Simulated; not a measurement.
The following input was run with an electronic-structure code.

```yaml
crystal:
  lattice:
    - [3.0073802279, 0.0, 0.0]
    - [0.0, 3.0073802279, 0.0]
    - [0.0, 0.0, 3.7398885934]
  atoms:
    - { symbol: Hg, position: [0.0, 0.0, 0.0] }
    - { symbol: Pd, position: [0.5, 0.5, 0.5] }
basis:
  ecutwfc: 420
kpoints:
  mp_grid: { grid: [14, 14, 12] }
hamiltonian:
  xc: pbe
scf:
  occupations: { method: gaussian, width: 0.1 }
output:
  forces: true
  stress: true
  eigenvalues: true
relax:
  adjacent_minimum: "off"
  f_tol: 0.01
  max_steps: 30
  cell: { stress_tol: 0.1, fix: [volume] }
```

Run as
```bash
dft run input.yaml --threads 1 --pin off --max-ram 2560MiB --backend cpu --events-out ev --progress --plain --runs-dir out
```

These are results of an electronic-structure code, DFT PBE, scalar-relativistic, plane waves, PAW, not measurements.

Part of what the program printed, abridged (final results; tables in files aren't shown):

```
SCF 2 converged in 5 iterations: F = -20786.604292 eV  dr2 = 3.51e-11
SCF converged after 5 iterations
Free energy (F): -20786.604292 eV
Harris-Foulkes:  -20786.604292 eV  (|F-HF|=2.55e-11)
Internal energy: -20786.601857 eV  (E = F + TS)
E sigma→0 (E₀):  -20786.603075 eV
Entropy (-TS):   -0.002435 eV (-1.218 meV/atom)
Fermi energy:    19.841509 eV
--- Per-component energies (eV) ---
  E_band       = -438.182986
  E_kinetic    = 1120.321496
  E_local      = -3906.416345  (includes V_loc(G=0)·N_el)
  E_nonlocal   = 289.918150
  E_hartree    = 1652.100295
  E_xc         = -390.491396
  E_vxc        = -475.917527  (∫ρ·V_xc dr)
  E_paw        = -13694.722634  (= ΣΔE_a)
  E_vpaw       = -770.290585  (= ΣTr[D̂ρ^β])
  E_aug_tail   = 0.001155  (compensation charges beyond the density's cutoff)
  E_ewald      = -5857.312577
  E_smearing   = -0.002435  (= −TS)
--- Forces (eV/Å), atoms counted from 1 ---
  atom   1  Hg     0.00000000     0.00000000     0.00000000
  atom   2  Pd     0.00000000     0.00000000     0.00000000
--- Stress (GPa, compression-positive) ---
        8.560502       0.000000       0.000000
        0.000000       8.560502       0.000000
        0.000000       0.000000       8.598016
  P = ⅓ Tr σ = 8.5730 GPa (85.730 kbar)
--- Band table (eV; the first three rows and the last of 252) ---
  k-point 0: bands = ["-95.4054", "-64.3981", "-43.8456", "-43.8456", "-43.8360", "-30.1877", "-30.1025", "-30.1025", "10.0580", "11.1767", "11.5095", "12.8091", "12.8091", "13.3226", "16.4006", "17.0403", "18.3021", "18.3021", "18.4568", "22.2476", "28.0420", "28.1307", "28.1307"]
  k-point 1: bands = ["-95.4054", "-64.3981", "-43.8456", "-43.8456", "-43.8361", "-30.1882", "-30.1025", "-30.1025", "10.1314", "11.1898", "11.5602", "12.8172", "12.8172", "13.3279", "16.3726", "17.0042", "18.2391", "18.2391", "18.4460", "21.6764", "28.3198", "28.3198", "28.7623"]
  k-point 2: bands = ["-95.4054", "-64.3980", "-43.8455", "-43.8455", "-43.8364", "-30.1896", "-30.1026", "-30.1026", "10.3361", "11.2263", "11.7197", "12.8398", "12.8398", "13.3426", "16.2957", "16.8797", "18.0723", "18.0723", "18.4162", "20.4782", "28.8632", "28.8632", "30.4252"]
  k-point 251: bands = ["-95.4029", "-64.3873", "-43.8886", "-43.8886", "-43.8302", "-30.1794", "-30.1785", "-30.1785", "11.4928", "11.9911", "11.9911", "13.3820", "14.0789", "15.4424", "15.7488", "15.7488", "18.0889", "19.0314", "21.5400", "25.2190", "25.2190", "26.2912", "26.2912"]
--- Relaxed structure (1 steps of the walk, 1 accepted, 1 SCFs on fresh bases) ---
  F+E_penalty+E_count = -20786.60429241 eV   max|allowed force component| = 2.524e-29 eV/Å   (the final SCF, on the basis selected at the relaxed cell)
  cell:  # Å, volume = 33.8248 Å³
    - [3.0073802279, 0.0, 0.0]
    - [0.0, 3.0073802279, 0.0]
    - [0.0, 0.0, 3.7398885934]
  atoms:
    - { symbol: Hg, position: [0.0, 0.0, 0.0] }
    - { symbol: Pd, position: [0.5, 0.5, 0.49999999] }
```

The relaxation met its thresholds.

It took 18 s on 1 thread of Arm Neoverse V2, on a shared host, peak memory 0.43 GiB.

Spin–orbit coupling is left out, which can shift energies with elements as heavy as these.